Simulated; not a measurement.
## Sr₂GaSbO₆ (I4/m): zone-centre phonons and dielectric response

Perturbation theory with PBEsol on the PBEsol cell, ground state and force constants on a 6×6×6 mesh. Calculated for a static, non-magnetic cell.

It is tetragonal, I4/m (No. 87); a = 5.519 Å, c = 7.997 Å in the conventional setting, 12.18 Å³ an atom. Sr has 12 O at 2.57–3.04 Å; Ga has 6 O at 1.97–2.01 Å; Sb has 6 O at 1.99 Å; O has 1 Ga at 1.97 Å and 1 Sb at 1.99 Å and 4 Sr at 2.57–3.04 Å; O has 1 Sb at 1.99 Å and 1 Ga at 2.01 Å and 4 Sr at 2.76 Å.

```cif
data_structure
_symmetry_space_group_name_H-M 'I4/m'
_symmetry_Int_Tables_number 87
_cell_length_a 5.5186
_cell_length_b 5.5186
_cell_length_c 7.9975
_cell_angle_alpha 90.000
_cell_angle_beta 90.000
_cell_angle_gamma 90.000
_cell_volume 243.56
loop_
_atom_site_label
_atom_site_type_symbol
_atom_site_symmetry_multiplicity
_atom_site_Wyckoff_symbol
_atom_site_fract_x
_atom_site_fract_y
_atom_site_fract_z
_atom_site_occupancy
Sr1 Sr 4 d 0.00000 0.50000 0.25000 1
Ga1 Ga 2 a 0.00000 0.00000 0.00000 1
Sb1 Sb 2 b 0.50000 0.50000 0.00000 1
O1 O 8 h 0.70822 0.79336 0.00000 1
O2 O 4 e 0.50000 0.50000 0.24881 1
```

Optical modes without the longitudinal term (negative means imaginary):
```json
{"ω (cm⁻¹)": "-21", "degeneracy": "2", "IR intensity, summed over the level ((D/Å)²/amu)": "0.00"}
{"ω (cm⁻¹)": "143", "degeneracy": "2", "IR intensity, summed over the level ((D/Å)²/amu)": "14.17"}
{"ω (cm⁻¹)": "144", "degeneracy": "2", "IR intensity, summed over the level ((D/Å)²/amu)": "0.00"}
{"ω (cm⁻¹)": "151", "degeneracy": "1", "IR intensity, summed over the level ((D/Å)²/amu)": "0.00"}
{"ω (cm⁻¹)": "168", "degeneracy": "1", "IR intensity, summed over the level ((D/Å)²/amu)": "3.71"}
{"ω (cm⁻¹)": "207", "degeneracy": "1", "IR intensity, summed over the level ((D/Å)²/amu)": "0.00"}
{"ω (cm⁻¹)": "227", "degeneracy": "1", "IR intensity, summed over the level ((D/Å)²/amu)": "26.26"}
{"ω (cm⁻¹)": "232", "degeneracy": "2", "IR intensity, summed over the level ((D/Å)²/amu)": "27.58"}
{"ω (cm⁻¹)": "257", "degeneracy": "2", "IR intensity, summed over the level ((D/Å)²/amu)": "14.04"}
{"ω (cm⁻¹)": "277", "degeneracy": "1", "IR intensity, summed over the level ((D/Å)²/amu)": "0.00"}
{"ω (cm⁻¹)": "312", "degeneracy": "1", "IR intensity, summed over the level ((D/Å)²/amu)": "11.79"}
{"ω (cm⁻¹)": "319", "degeneracy": "2", "IR intensity, summed over the level ((D/Å)²/amu)": "16.99"}
{"ω (cm⁻¹)": "376", "degeneracy": "2", "IR intensity, summed over the level ((D/Å)²/amu)": "0.00"}
{"ω (cm⁻¹)": "395", "degeneracy": "1", "IR intensity, summed over the level ((D/Å)²/amu)": "0.00"}
{"ω (cm⁻¹)": "477", "degeneracy": "1", "IR intensity, summed over the level ((D/Å)²/amu)": "0.00"}
{"ω (cm⁻¹)": "492", "degeneracy": "1", "IR intensity, summed over the level ((D/Å)²/amu)": "0.00"}
{"ω (cm⁻¹)": "617", "degeneracy": "1", "IR intensity, summed over the level ((D/Å)²/amu)": "22.16"}
{"ω (cm⁻¹)": "633", "degeneracy": "2", "IR intensity, summed over the level ((D/Å)²/amu)": "45.11"}
{"ω (cm⁻¹)": "750", "degeneracy": "1", "IR intensity, summed over the level ((D/Å)²/amu)": "0.00"}
```

One optical level at Γ is imaginary (21i cm⁻¹, printed negative), so this structure is unstable at this level. Of the real levels 9 are infrared active, the strongest at 633 cm⁻¹.

The clamped-ion dielectric constant comes out as 4.49 along x and y, 4.53 along z. Born charges, averaged over directions: Sr +2.56, Ga +3.80, Sb +4.65, O -2.27 to -2.25 e.

For comparison, on the r2SCAN cell the mean ε∞ is 4.40 with PBE (ground state on 6×6×6; least gap 1.62 eV).

Spin-orbit coupling is left out, which matters wherever the heavy atoms make up the band edges.

Run times: 6 timed runs behind this took 9 s to 8.2 min of wall time each (median 37 s), on 4 threads of Arm Neoverse V1. Among them: PBE band structure (10 atoms), 9 s; PBE relaxation (10 atoms), 23 s; PBEsol relaxation (10 atoms), 28 s; r2SCAN relaxation (10 atoms), 46 s; PBEsol phonon run, 8.2 min. Launch command: `dft run input.yaml --threads 4 --pin off --max-ram 7372MiB --backend cpu --events-out ev --progress --plain --runs-dir out`. The times give a sense of scale, and aren't a controlled comparison. The hosts were shared, and the program was a development build.
